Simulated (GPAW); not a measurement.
# MnAu (Pm-3m) in GPAW: a series of runs

Runs on MnAu. Level: PBEsol. Tasks: single point.

All numbers are computed with GPAW 26.7.0; they aren't measurements. Logs are shortened: lines on timing, memory, paths and dates and some standing lists are left out, and cuts for length are marked. The log counts tension as positive stress, the text compression.

## Step 1: The crystal as given

It takes space group Pm-3m (No. 221, cubic). The conventional cell has a = 3.208 Å, b = 3.208 Å, c = 3.208 Å, α = 90.00°, β = 90.00°, γ = 90.00°. Around Au (site symmetry m-3m) lie 8 Mn at 2.78 Å. Around Mn (site symmetry m-3m) lie 8 Au at 2.78 Å.

The cell comes from a database or a generator and needn't be the stable form of this composition.

## Step 2: Single point, PBEsol, collinear spin, ferromagnetic start

run.py

```python
from ase import Atoms
from ase.dft.bandgap import bandgap
from ase.io import write
from ase.units import GPa
from gpaw import GPAW, PW, setup_paths

setup_paths.insert(0, '.')

atoms = Atoms(['Au', 'Au', 'Mn', 'Mn'],
              cell=[[6.41551614, 0.0, 0.0],
                    [0.0, 3.20775807, 0.0],
                    [0.0, 0.0, 3.20775807]],
              scaled_positions=[[0.0, 0.0, 0.0],
                                [0.5, 0.0, 0.0],
                                [0.25, 0.5, 0.5],
                                [0.75, 0.5, 0.5]],
              pbc=True)
atoms.set_initial_magnetic_moments([0.0, 0.0, 5.5, 5.5])

calc = GPAW(mode=PW(600),
            xc='PBEsol',
            kpts={'size': (4, 8, 8), 'gamma': True},
            occupations={'name': 'fermi-dirac', 'width': 0.05},
            nbands=47,
            convergence={'density': 1e-05, 'energy': 1e-05},
            maxiter=150,
            txt='gpaw.txt')
atoms.calc = calc
energy = atoms.get_potential_energy()
forces = atoms.get_forces()
stress = atoms.get_stress()
calc.write('gs.gpw')
write('result.traj', atoms)
print(f'Energy: {energy:.6f} eV')
print('Forces (eV/A):')
print(forces.round(4))
print('Stress (GPa):', (stress / GPa).round(3))
print('Moments:', calc.get_magnetic_moments().round(3))
print('Fermi level:', round(calc.get_fermi_level(), 4), 'eV')
print(f'Gap: {bandgap(calc)[0]:.4f} eV, direct: {bandgap(calc, direct=True)[0]:.4f} eV')
```

Potentials or basis: PAW data sets generated in the run's folder for this functional, pw.

On the command line:

```bash
> gpaw-setup -f PBEsol Au Mn
> OMP_NUM_THREADS=1 python run.py
```

gpaw.txt:

```text
__  _  _
 | _ |_)|_||  |
 |__||  | ||/\| - 26.7.0

Input parameters:
  mode=PW(ecut=600.0),
  convergence={'density': 1e-05, 'energy': 1e-05},
  kpts=MonkhorstPack(size=(4, 8, 8), gamma=True),
  maxiter=150,
  nbands=47,
  occupations=Occupations(name='fermi-dirac', width=0.05),
  xc=XC(name='PBEsol')

Diagonalizing LCAO Hamiltonian
Converting LCAO to pw mode
   .---------------.
  /|               |
 * |               |
 | |  Mn      Mn   |
 | .---------------.
 |/               /
 Au------Au------*

Atoms  # Å, Bohr magnetons
|   | symbol |        x |        y |        z |    initial magnetic moments |
|---|--------|----------|----------|----------|-----------------------------|
| 0 |     Au | 0.000000 | 0.000000 | 0.000000 | ( 0.0000,  0.0000,  0.0000) |
| 1 |     Au | 3.207758 | 0.000000 | 0.000000 | ( 0.0000,  0.0000,  0.0000) |
| 2 |     Mn | 1.603879 | 1.603879 | 1.603879 | ( 0.0000,  0.0000,  5.5000) |
| 3 |     Mn | 4.811637 | 1.603879 | 1.603879 | ( 0.0000,  0.0000,  5.5000) |

Unit cell  # Å
| periodic |        x |        y |        z |  lengths |    angles |
|----------|----------|----------|----------|----------|-----------|
|      yes | 6.415516 | 0.000000 | 0.000000 | 6.415516 | 90.000000 |
|      yes | 0.000000 | 3.207758 | 0.000000 | 3.207758 | 90.000000 |
|      yes | 0.000000 | 0.000000 | 3.207758 | 3.207758 | 90.000000 |

Number of symmetries: 16
Symmetry operations  # r_c * U_cc + t_c -> r_c
|    | kind |            matrix            |
|----|------|------------------------------|
|  0 |  E   |  1, 0, 0,  0, 1, 0,  0, 0, 1 |
|  1 |  σ   |  1, 0, 0,  0, 1, 0,  0, 0,-1 |
|  2 |  σ   |  1, 0, 0,  0, 0, 1,  0, 1, 0 |
|  3 |  C4  |  1, 0, 0,  0, 0, 1,  0,-1, 0 |
|  4 |  C4  |  1, 0, 0,  0, 0,-1,  0, 1, 0 |
|  5 |  σ   |  1, 0, 0,  0, 0,-1,  0,-1, 0 |
|  6 |  σ   |  1, 0, 0,  0,-1, 0,  0, 0, 1 |
|  7 |  C2  |  1, 0, 0,  0,-1, 0,  0, 0,-1 |
|  8 |  σ   | -1, 0, 0,  0, 1, 0,  0, 0, 1 |
|  9 |  C2  | -1, 0, 0,  0, 1, 0,  0, 0,-1 |
| 10 |  C2  | -1, 0, 0,  0, 0, 1,  0, 1, 0 |
| 11 |  S4  | -1, 0, 0,  0, 0, 1,  0,-1, 0 |
| 12 |  S4  | -1, 0, 0,  0, 0,-1,  0, 1, 0 |
| 13 |  C2  | -1, 0, 0,  0, 0,-1,  0,-1, 0 |
| 14 |  C2  | -1, 0, 0,  0,-1, 0,  0, 0, 1 |
| 15 |  i   | -1, 0, 0,  0,-1, 0,  0, 0,-1 |

BZ-sampling:
  Number of BZ points: 256
  Number of IBZ points: 45

  Monkhorst-Pack size: [4, 8, 8]
  Monkhorst-Pack shift: [0.125, 0.0625, 0.0625]

K-points  # in reciprocal-cell coordinates
|     |                                coordinates |     weight |
|-----|--------------------------------------------|------------|
|   0 | (  0.00000000,   0.00000000,   0.00000000) | 0.00390625 |
|   1 | (  0.00000000,   0.12500000,   0.00000000) | 0.01562500 |
|   2 | (  0.00000000,   0.12500000,   0.12500000) | 0.01562500 |
|   3 | (  0.00000000,   0.25000000,   0.00000000) | 0.01562500 |
|   4 | (  0.00000000,   0.25000000,   0.12500000) | 0.03125000 |
|   5 | (  0.00000000,   0.25000000,   0.25000000) | 0.01562500 |
|   6 | (  0.00000000,   0.37500000,   0.00000000) | 0.01562500 |
|   7 | (  0.00000000,   0.37500000,   0.12500000) | 0.03125000 |
|   8 | (  0.00000000,   0.37500000,   0.25000000) | 0.03125000 |
|   9 | (  0.00000000,   0.37500000,   0.37500000) | 0.01562500 |
| ... |                                            |            |
|  44 | (  0.50000000,   0.50000000,   0.50000000) | 0.00390625 |

Plane wave coefficients: 2249
Cutoff: 600.0 eV

Spin-components: 2 (collinear spins)
Bands:           47
Projectors:      24
Spin-degeneracy: 1
Datatype:        complex128

Parallelization:
  kpt:    1
  domain: 1
  band:   1

Density:
  Valence electrons: 52.0
  Components: 2
  Grid points: [40 20 20]
  Charge: 0.0  # |e|

Potential:
  Grid points: [40 20 20]

species:
  Au:
    name:    Gold
    Z:       79.0
    valence: 11
    core:    68
    charge:  0.0  # [|e|]
    compensation charges:
      type: gauss
      rc: 0.42  # [Å]
      lmax: 2
    cutoffs:
      filter: 2.33  # [Å]
      core: 2.81  # [Å]
    projectors
    | kind |    occ | energy [eV] | rcut [Å] |
    |------|--------|-------------|----------|
    |   6s |  1.000 |      -5.766 |    1.323 |
    |   6p |  0.000 |      -0.708 |    1.323 |
    |   5d | 10.000 |      -6.915 |    1.323 |
    |    s |        |      21.446 |    1.323 |
    |    p |        |      26.504 |    1.323 |
    |    d |        |      20.296 |    1.323 |

    Using partial waves for Au as LCAO basis

  Mn:
    name:    Manganese
    Z:       25.0
    valence: 15
    core:    10
    charge:  0.0  # [|e|]
    compensation charges:
      type: gauss
      rc: 0.38  # [Å]
      lmax: 2
    cutoffs:
      filter: 2.14  # [Å]
      core: 0.86  # [Å]
    projectors
    | kind |    occ | energy [eV] | rcut [Å] |
    |------|--------|-------------|----------|
    |   3s |  2.000 |     -85.624 |    1.275 |
    |   4s |  2.000 |      -5.124 |    1.275 |
    |   3p |  6.000 |     -54.486 |    1.281 |
    |   4p |  0.000 |      -1.348 |    1.281 |
    |   3d |  5.000 |      -6.794 |    1.138 |
    |    d |        |      20.417 |    1.138 |

    Using partial waves for Mn as LCAO basis

Reference energy: -1095877.936803  # eV

eigensolver:
  PPCG
  Converge bands: occupied
  niter=2

density mixing:
  MSR1-Mixer
  Pratt-step length: 0.05
  Maximum mixing coefficient: 0.75
  Old densities: 10
  SVD Regularization: 0.005
  Good broyden scale: 1.0
  Trust region scale: 1.0
  Backstep threshold: 4.0
  History deletion threshold: 6.0
  Fourier metric: weight=20.0, sigma=0.015

occupation numbers:
  Fermi-Dirac:
    width: 0.0500  # eV

poisson solver:
  ecut: 4800.0  # eV

xc functional:
  name: PBEsol with 2 nearest neighbor stencil

convergence criteria:
- Maximum integral of absolute [dens]ity change: 1e-05 electrons / valence electron
- Maximum [total energy] change in last 3 cyles: 1e-05 eV / valence electron
- Maximum integral of absolute [eigenst]ate change: 4e-08 eV^2 / valence electron
maximum number of iterations: 150

SCF iterations
|iter     | |      energy | eigst |  dens |  magmom |
|---------|-|-------------|-------|-------|---------|
|iter:   1| |  -31.413189 | +0.24 |       | +10.9476|
|iter:   2| |  -29.527161 | -1.69 | -0.76 | +10.8003|
|iter:   3| |  -28.010812 | -1.84 | -0.90 | +10.3308|
|iter:   4| |  -27.877300 | -2.15 | -1.16 |  +9.6888|
|iter:   5| |  -27.939732 | -3.38 | -1.45 |  +9.0994|
|iter:   6| |  -27.991783 | -3.28 | -1.71 |  +8.2583|
|iter:   7| |  -27.993804 | -4.63 | -2.35 |  +8.0705|
|iter:   8| |  -27.993794 | -4.89 | -2.86 |  +8.0699|
|iter:   9| |  -27.993457c| -5.39 | -3.07 |  +8.0665|
|iter:  10| |  -27.993486c| -6.61 | -3.53 |  +8.0563|
|iter:  11| |  -27.993495c| -7.44c| -4.12 |  +8.0528|
|iter:  12| |  -27.993493c| -7.72c| -4.70 |  +8.0533|
|iter:  13| |  -27.993493c| -8.66c| -5.51c|  +8.0534|

Converged in 13 steps
Energy contributions relative to reference atoms: (reference = -1095877.936803)

Energy contributions:
  Kinetic:         -21.337552
  Coulomb:          18.986438
  Zero:              0.655209
  External:          0.000000
  Xc:              -26.287137
  Entropy:          -0.020902
  Spinorbit:         0.000000
  ----------------------------
  Free energy:     -28.003945
  Extrapolated:    -27.993493

dipole moment: (-22.334431, -22.334412, -22.334412)  # |e|*Ang

Total magnetic moment: (0.000000, 0.000000, 8.053359)

Local magnetic moments
|        x |        y |        z |
|----------|----------|----------|
| 0.000000 | 0.000000 | 0.059725 |  # Au   0
| 0.000000 | 0.000000 | 0.059724 |  # Au   1
| 0.000000 | 0.000000 | 3.749584 |  # Mn   2
| 0.000000 | 0.000000 | 3.749584 |  # Mn   3

Fermi level: 8.688
Eigenvalues  # (at kpt = [0.000, 0.000, 0.000])
| band index |      eig [eV] | occ [0-1] |      eig [eV] | occ [0-1] |
|------------|---------------|-----------|---------------|-----------|
|          0 |       -72.369 |     1.000 |       -68.218 |     1.000 |
|        ... |               |           |               |           |
|         19 |         4.904 |     1.000 |         4.967 |     1.000 |
|         20 |         5.332 |     1.000 |         6.557 |     1.000 |
|         21 |         6.039 |     1.000 |         8.674 |     0.570 |
|         22 |         6.039 |     1.000 |         9.262 |     0.000 |
|         23 |         6.328 |     1.000 |         9.262 |     0.000 |
|         24 |         6.328 |     1.000 |         9.503 |     0.000 |
|         25 |         6.466 |     1.000 |         9.503 |     0.000 |
|         26 |         6.568 |     1.000 |        10.135 |     0.000 |
|         27 |         7.243 |     1.000 |        10.548 |     0.000 |
|         28 |         7.243 |     1.000 |        10.548 |     0.000 |
|         29 |         7.243 |     1.000 |        10.548 |     0.000 |
|         30 |         7.452 |     1.000 |        11.095 |     0.000 |
|         31 |        14.869 |     0.000 |        15.371 |     0.000 |
|         32 |        14.869 |     0.000 |        15.371 |     0.000 |
|         33 |        14.869 |     0.000 |        15.371 |     0.000 |
|        ... |               |           |               |           |
|         46 |        27.049 |     0.000 |        27.183 |     0.000 |

No gap
No difference between direct/indirect transitions

Forces  # eV/Ang
|        x |        y |       z |
|----------|----------|---------|
|  0.00000 | -0.00000 | 0.00000 |  # Au   0
|  0.00000 | -0.00000 | 0.00000 |  # Au   1
| -0.00001 | -0.00000 | 0.00000 |  # Mn   2
|  0.00001 | -0.00000 | 0.00000 |  # Mn   3

Stress tensor  # eV/Ang^3
|        x |        y |        z |
|----------|----------|----------|
| 0.032186 | 0.000000 | 0.000000 |
| 0.000000 | 0.032186 | 0.000000 |
| 0.000000 | 0.000000 | 0.032186 |

# Writing to gs.gpw (mode='')
```

Run time: 1.7 min. Hardware: 1 thread of Intel Xeon 6975P-C (Granite Rapids), shared host; peak memory 0.34 GiB.

What came out:

- Free energy: -28.0039 eV
- Pressure: -5.2 GPa
- Band gap on the k mesh: none (metal or under the smearing width)
- Net moment: 8.05 μB per cell
- Site moments: Au +0.06; Mn +3.75 μB

Levels at points of the mesh, in eV from the Fermi level:
Spin up:
| k point | band 27 | band 28 | band 29 | band 30 | band 31 | band 32 | band 33 | band 34 |
| --- | --- | --- | --- | --- | --- | --- | --- | --- |
| (0.00, 0.00, 0.00) | -2.12 | -1.45 | -1.45 | -1.45 | -1.24 | 6.18 | 6.18 | 6.18 |
| (0.00, 0.50, 0.00) | -1.87 | -1.24 | -1.21 | -1.21 | -1.00 | -1.00 | 2.54 | 5.02 |
| (0.00, 0.50, 0.50) | -1.21 | -1.21 | -1.00 | -1.00 | 2.54 | 3.18 | 5.02 | 5.56 |
| (0.50, 0.00, 0.00) | -2.12 | -2.12 | -1.74 | -1.74 | 1.97 | 1.97 | 8.24 | 8.24 |
| (0.50, 0.50, 0.00) | -1.63 | -1.63 | -1.55 | -1.55 | -1.04 | -1.04 | 6.30 | 6.30 |
| (0.50, 0.50, 0.50) | -1.85 | -1.85 | 2.10 | 2.10 | 2.10 | 2.10 | 2.57 | 2.57 |
Spin down:
```
           k point  band 18  band 19  band 20  band 21  band 22  band 23  band 24  band 25  band 26  band 27
(0.00, 0.00, 0.00)    -3.99    -3.99    -3.72    -2.13    -0.01     0.57     0.57     0.82     0.82     1.45
(0.00, 0.50, 0.00)    -3.72    -3.02    -2.13    -1.51    -0.61    -0.61    -0.01     0.57     0.57     1.14
(0.00, 0.50, 0.50)    -2.98    -1.51    -1.28    -1.28    -1.28    -0.61    -0.61     1.14     1.90     1.90
(0.50, 0.00, 0.00)    -4.26    -3.86    -3.86     0.42     0.42     0.51     0.51     1.08     1.08     1.08
(0.50, 0.50, 0.00)    -4.32    -2.28    -2.28    -2.17    -2.17     0.62     0.62     0.63     0.63     1.30
(0.50, 0.50, 0.50)    -3.00    -1.38    -1.38    -1.02    -1.02    -1.02    -1.02     1.61     1.61     2.18
```

Caveat: with these Cu and Au data sets, volumes or pressures lay over 1.5 % or 2 GPa off other programs in two to four cells of ten. The run has no spin-orbit coupling, so splittings on Au are missing.

## Step 3: Single point, PBEsol, collinear spin, antiferromagnetic start

Changes to run.py since step 2:

```diff
@@ -17,3 +17,3 @@
               pbc=True)
-atoms.set_initial_magnetic_moments([0.0, 0.0, 5.5, 5.5])
+atoms.set_initial_magnetic_moments([0.0, 0.0, 5.5, -5.5])
```

Potentials or basis: PAW data sets generated in the run's folder for this functional, pw.

On the command line:

```bash
> gpaw-setup -f PBEsol Au Mn
> OMP_NUM_THREADS=1 python run.py
```

Run time: 2 min. Hardware: 1 thread of Intel Xeon 6975P-C (Granite Rapids), shared host; peak memory 0.34 GiB.

Results (log left out):

| Quantity | Value |
| --- | --- |
| Free energy | -28.2069 eV |
| Pressure | -5.7 GPa |
| Band gap on the k mesh | none (metal or under the smearing width) |
| Net moment | 0.00 μB per cell |
| Site moments | Au -0.00; Mn +3.79, -3.79 μB |

Stress tensor (GPa, compression positive):
```
-6.90  0.00  0.00
 0.00 -5.07  0.00
 0.00  0.00 -5.07
```

Levels at points of the mesh, in eV from the Fermi level:
Spin up:
```
           k point  band 24  band 25  band 26  band 27  band 28  band 29
(0.00, 0.00, 0.00)    -2.11    -1.82    -1.75     0.51     1.35     1.35
(0.00, 0.50, 0.00)    -1.67    -1.52    -0.78    -0.74    -0.60     0.79
(0.00, 0.50, 0.50)    -1.40    -0.77    -0.77     0.74     0.74     1.67
(0.50, 0.00, 0.00)    -2.12    -1.71     0.45     0.48     1.12     1.12
(0.50, 0.50, 0.00)    -1.70    -1.63    -1.40    -0.96     0.57     0.65
(0.50, 0.50, 0.50)    -1.35    -1.09    -1.09     1.59     2.24     2.42
```
Spin down:
```tsv
k point	band 23	band 24	band 25	band 26	band 27	band 28	band 29	band 30
(0.00, 0.00, 0.00)	-2.11	-2.11	-1.82	-1.75	0.51	1.35	1.35	1.69
(0.00, 0.50, 0.00)	-1.99	-1.67	-1.52	-0.78	-0.74	-0.60	0.79	1.39
(0.00, 0.50, 0.50)	-1.84	-1.40	-0.77	-0.77	0.74	0.74	1.67	2.24
(0.50, 0.00, 0.00)	-2.12	-2.12	-1.71	0.45	0.48	1.12	1.12	1.70
(0.50, 0.50, 0.00)	-2.21	-1.70	-1.63	-1.40	-0.96	0.57	0.65	1.34
(0.50, 0.50, 0.50)	-1.84	-1.35	-1.09	-1.09	1.59	2.24	2.42	2.42
```

Caveat: with these Cu and Au data sets, volumes or pressures lay over 1.5 % or 2 GPa off other programs in two to four cells of ten. Spin-orbit coupling is left out, which matters for the levels of Au.
